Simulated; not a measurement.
# Vacancy hop by nudged elastic band: GeAs

The input file (plane waves):

```yaml
crystal:
  lattice:
    - [-3.74633048, 3.74633048, 5.8811842]
    - [3.74633048, -3.74633048, 5.8811842]
    - [5.61949572, 5.61949572, -8.8217763]
  atoms:
    - { symbol: As, position: [0.20822428, 0.21050585, 0.00458036] }
    - { symbol: Ge, position: [0.00206216, 0.00347397, 6.419e-05] }
    - { symbol: As, position: [0.20574642, 0.20697923, 0.33237373] }
    - { symbol: Ge, position: [0.00454871, 0.00152348, 0.33700101] }
    - { symbol: As, position: [0.20565335, 0.20624971, 0.667765] }
    - { symbol: Ge, position: [-0.00028273, -0.00499494, 0.6647321] }
    - { symbol: As, position: [0.20343227, 0.70635857, -0.00059237] }
    - { symbol: Ge, position: [0.00015314, 0.49900044, -0.00436193] }
    - { symbol: As, position: [0.20768657, 0.7056795, 0.33248489] }
    - { symbol: As, position: [0.20571812, 0.70901824, 0.66791844] }
    - { symbol: Ge, position: [-0.00273287, 0.49785168, 0.66366273] }
    - { symbol: As, position: [0.70439822, 0.20515206, -0.0042609] }
    - { symbol: Ge, position: [0.50327605, 0.00296444, 0.00236436] }
    - { symbol: As, position: [0.70774706, 0.2081081, 0.33421654] }
    - { symbol: Ge, position: [0.5025419, 0.00426034, 0.33839252] }
    - { symbol: As, position: [0.70810016, 0.2096438, 0.66796789] }
    - { symbol: Ge, position: [0.5029151, 0.00283891, 0.6686045] }
    - { symbol: As, position: [0.7002154, 0.70384812, -0.00437581] }
    - { symbol: Ge, position: [0.50305897, 0.50201761, 0.00164232] }
    - { symbol: As, position: [0.71004266, 0.70663389, 0.33238948] }
    - { symbol: Ge, position: [0.49959581, 0.49919304, 0.33238224] }
    - { symbol: As, position: [0.70765455, 0.71063152, 0.67244203] }
    - { symbol: Ge, position: [0.49623961, 0.50107758, 0.66616848] }
kpoints:
  mp_grid: { grid: [2, 2, 2] }
magnetization:
  spin_polarized: false
scf:
  occupations: { method: fermi_dirac, width: 0.05 }
hamiltonian:
  pseudopotentials: { kind: paw }
  xc: pbe
basis:
  ecutwfc: 420
neb:
  images: 5
  relax_end_points: true
  climbing: true
  f_tol: 0.05
  max_iterations: 40
  order_check: false
  final_atoms:
    - { symbol: As, position: [0.20822428, 0.21050585, 0.00458036] }
    - { symbol: Ge, position: [0.00206216, 0.00347397, 6.419e-05] }
    - { symbol: As, position: [0.20574642, 0.20697923, 0.33237373] }
    - { symbol: Ge, position: [0.00454871, 0.00152348, 0.33700101] }
    - { symbol: As, position: [0.20565335, 0.20624971, 0.667765] }
    - { symbol: Ge, position: [0.00124387, -0.49840094, 0.3317518] }
    - { symbol: As, position: [0.20343227, 0.70635857, -0.00059237] }
    - { symbol: Ge, position: [0.00015314, 0.49900044, -0.00436193] }
    - { symbol: As, position: [0.20768657, 0.7056795, 0.33248489] }
    - { symbol: As, position: [0.20571812, 0.70901824, 0.66791844] }
    - { symbol: Ge, position: [-0.00273287, 0.49785168, 0.66366273] }
    - { symbol: As, position: [0.70439822, 0.20515206, -0.0042609] }
    - { symbol: Ge, position: [0.50327605, 0.00296444, 0.00236436] }
    - { symbol: As, position: [0.70774706, 0.2081081, 0.33421654] }
    - { symbol: Ge, position: [0.5025419, 0.00426034, 0.33839252] }
    - { symbol: As, position: [0.70810016, 0.2096438, 0.66796789] }
    - { symbol: Ge, position: [0.5029151, 0.00283891, 0.6686045] }
    - { symbol: As, position: [0.7002154, 0.70384812, -0.00437581] }
    - { symbol: Ge, position: [0.50305897, 0.50201761, 0.00164232] }
    - { symbol: As, position: [0.71004266, 0.70663389, 0.33238948] }
    - { symbol: Ge, position: [0.49959581, 0.49919304, 0.33238224] }
    - { symbol: As, position: [0.70765455, 0.71063152, 0.67244203] }
    - { symbol: Ge, position: [0.49623961, 0.50107758, 0.66616848] }
```

Launch command:

```bash
dft run input.yaml --threads 4 --pin off --max-ram 8192MiB --backend cpu --events-out ev --progress --plain --runs-dir out
```

Origin of the cell: a database entry, scaled a little.

The cell is 2×2×3 cells of GeAs with one Ge taken out; atom 6 (Ge) hops into the empty site, 3.73 Å away before the end points are relaxed. All atoms were shaken by about 0.02 Å first.

Output (shortened):

```
SCF iter   1: F=—  HF=-105515.030518 eV  Δρ=3.24e-3  dr2=1.74e-1  defer=140
SCF iter   2: F=—  HF=-105515.005611 eV  Δρ=1.39e-3  dr2=1.61e-2  defer=177
SCF iter   3: F=—  HF=-105515.001798 eV  Δρ=4.95e-4  dr2=2.66e-3  defer=177
SCF iter   4: F=—  HF=-105515.000869 eV  Δρ=1.04e-4  dr2=1.10e-4  defer=177
SCF iter   5: F=—  HF=-105515.000855 eV  Δρ=3.24e-5  dr2=6.92e-6  defer=177
SCF iter   6: F=—  HF=-105515.001031 eV  Δρ=1.02e-5  dr2=6.74e-7  defer=177
SCF iter   7: F=-105515.001032 eV  HF=-105515.001032 eV  Δρ=3.29e-6  dr2=9.27e-8
NEB iter   1: max|band force component| = 7.190e0 eV/Å  barrier→ = 3.7631 eV  barrier← = 3.7634 eV  Δτ_max = 0.2000 Å  (55 SCF iters)
NEB iter   2: max|band force component| = 2.764e0 eV/Å  barrier→ = 1.6343 eV  barrier← = 1.6346 eV  Δτ_max = 0.2000 Å  (40 SCF iters)
NEB iter   3: max|band force component| = 1.179e0 eV/Å  barrier→ = 0.8864 eV  barrier← = 0.8867 eV  Δτ_max = 0.1990 Å  (36 SCF iters)
NEB iter   4: max|band force component| = 3.533e-1 eV/Å  barrier→ = 0.6941 eV  barrier← = 0.6944 eV  CI = image 2  Δτ_max = 0.2000 Å  (36 SCF iters)
NEB iter   5: max|band force component| = 7.964e-1 eV/Å  barrier→ = 0.6563 eV  barrier← = 0.6566 eV  CI = image 2  Δτ_max = 0.1003 Å  (35 SCF iters)
NEB iter   6: max|band force component| = 2.647e-1 eV/Å  barrier→ = 0.6132 eV  barrier← = 0.6135 eV  CI = image 2  Δτ_max = 0.0851 Å  (34 SCF iters)
NEB iter   7: max|band force component| = 1.444e-1 eV/Å  barrier→ = 0.5890 eV  barrier← = 0.5893 eV  CI = image 2  Δτ_max = 0.2000 Å  (34 SCF iters)
NEB iter   8: max|band force component| = 4.013e-1 eV/Å  barrier→ = 0.5722 eV  barrier← = 0.5726 eV  CI = image 2  Δτ_max = 0.0990 Å  (36 SCF iters)
NEB iter   9: max|band force component| = 1.433e-1 eV/Å  barrier→ = 0.5587 eV  barrier← = 0.5590 eV  CI = image 2  Δτ_max = 0.1930 Å  (35 SCF iters)
NEB iter  10: max|band force component| = 1.502e-1 eV/Å  barrier→ = 0.5474 eV  barrier← = 0.5477 eV  CI = image 2  Δτ_max = 0.0680 Å  (36 SCF iters)
NEB iter  11: max|band force component| = 1.119e-1 eV/Å  barrier→ = 0.5326 eV  barrier← = 0.5329 eV  CI = image 2  Δτ_max = 0.0999 Å  (33 SCF iters)
NEB iter  12: max|band force component| = 2.262e-1 eV/Å  barrier→ = 0.5139 eV  barrier← = 0.5142 eV  CI = image 2  Δτ_max = 0.0498 Å  (33 SCF iters)
NEB iter  13: max|band force component| = 8.350e-2 eV/Å  barrier→ = 0.5121 eV  barrier← = 0.5124 eV  CI = image 2  Δτ_max = 0.0804 Å  (34 SCF iters)
NEB iter  14: max|band force component| = 8.300e-2 eV/Å  barrier→ = 0.5116 eV  barrier← = 0.5119 eV  CI = image 2  Δτ_max = 0.1000 Å  (33 SCF iters)
NEB iter  15: max|band force component| = 1.886e-1 eV/Å  barrier→ = 0.5108 eV  barrier← = 0.5111 eV  CI = image 2  Δτ_max = 0.0500 Å  (30 SCF iters)
NEB iter  16: max|band force component| = 6.169e-2 eV/Å  barrier→ = 0.5104 eV  barrier← = 0.5107 eV  CI = image 2  Δτ_max = 0.0694 Å  (30 SCF iters)
NEB iter  17: max|band force component| = 8.153e-2 eV/Å  barrier→ = 0.5103 eV  barrier← = 0.5106 eV  CI = image 2  Δτ_max = 0.0224 Å  (28 SCF iters)
NEB iter  18: max|band force component| = 3.570e-2 eV/Å  barrier→ = 0.5103 eV  barrier← = 0.5106 eV  CI = image 2  Δτ_max = 0.0000 Å  (26 SCF iters)
--- NEB band (7 images, 18 band iterations, 624 SCF iterations, 100 more in tests of the images' electronic states and relaxations of end points) ---
  forward barrier  = 0.510263 eV
  backward barrier = 0.510566 eV
  lagrangian_above_aufbau_ev (what the smearing adds, to first order; not taken off the barriers): saddle image -0.026838 eV, end points -0.062605 and -0.055180 eV
  climbing image's point = of an order that was not read
  energies are F+E_penalty+E_count in eV, relative to image 0
  image     s (Å)  Δ vs image 0  max|band force component| (eV/Å)
      0    0.0000      0.000000                                 —
      1    0.7242      0.183635                          1.610e-2
  *   2    1.4485      0.510263                          3.309e-3
      3    2.5299      0.462851                          3.570e-2
      4    3.6114      0.392417                          6.545e-3
      5    4.6932      0.271793                          5.475e-3
      6    5.7751     -0.000303                                 —
```

The converged band:

```tsv
image	path over all atoms (Å)	ΔF (eV)	Ge x	y	z (Å)
0	0.00	0.000	3.71	3.72	-5.92
1	0.72	0.184	3.41	3.68	-5.76
2	1.45	0.510	2.85	3.71	-5.49
3	2.53	0.463	2.07	3.74	-5.36
4	3.61	0.392	1.55	3.83	-5.39
5	4.69	0.272	0.61	3.87	-5.76
6	5.78	0.000	0.03	3.76	-5.93
```

Highest image (2), forces in eV/Å:

```xyz
23
Lattice="-3.746 3.746 5.881 3.746 -3.746 5.881 5.619 5.619 -8.822" Properties=species:S:1:pos:R:3:forces:R:3 pbc="T T T" image=2
As    0.118    0.028    2.444   -0.002    0.000   -0.001
Ge    0.059    0.002   -0.079    0.003   -0.001    0.000
As    1.722    2.023   -0.433   -0.001    0.000    0.001
Ge    1.744    1.975   -2.894    0.000    0.000   -0.001
As    3.790    3.590   -3.127   -0.002    0.000    0.000
Ge    2.853    3.709   -5.492    0.003    0.000   -0.002
As    1.832   -1.905    5.380   -0.002   -0.001    0.000
Ge    1.845   -1.885    2.834    0.001    0.000   -0.002
As    4.289    0.175    1.890   -0.002   -0.001    0.001
As    5.468    1.999   -0.562   -0.001    0.000    0.000
Ge    5.562    1.825   -3.045   -0.001    0.001   -0.002
As   -1.998    1.705    5.364   -0.001    0.003    0.000
Ge   -1.992    1.736    2.846    0.001    0.002    0.001
As   -0.001    3.713    2.618   -0.001   -0.001    0.000
Ge   -0.124    3.587    0.120    0.002   -0.001    0.002
As    1.822    5.774   -0.292   -0.001   -0.001    0.002
Ge    1.780    5.756   -2.787    0.002   -0.001   -0.001
As    0.100    0.041    8.328    0.001   -0.001    0.002
Ge   -0.003    0.003    5.788    0.001   -0.001   -0.001
As    1.987    1.579    5.236    0.000    0.000    0.000
Ge    1.846    1.880    2.744    0.000    0.001    0.000
As    3.727    3.711    2.470   -0.001    0.000   -0.001
Ge    3.627    3.923   -0.085    0.001    0.001    0.002
```

Barrier of this path: 0.51 eV forwards, 0.51 eV backwards, after 18 band iterations.

Caveats: the k mesh is coarse if the cell is a metal; a small cell with a neutral vacancy and no spin, whose shape can make like sites unlike; the cell is held at a rescaled volume, and strain moves barriers; the hop was drawn among near neighbours and need not be the easiest path; few images and a loose tolerance, and neither the top nor the ends were tested for their order.

It ran for 35 min on 4 threads of Arm Neoverse V1, with other jobs on the host, peak memory 4.5 GiB, from the program's own first density.
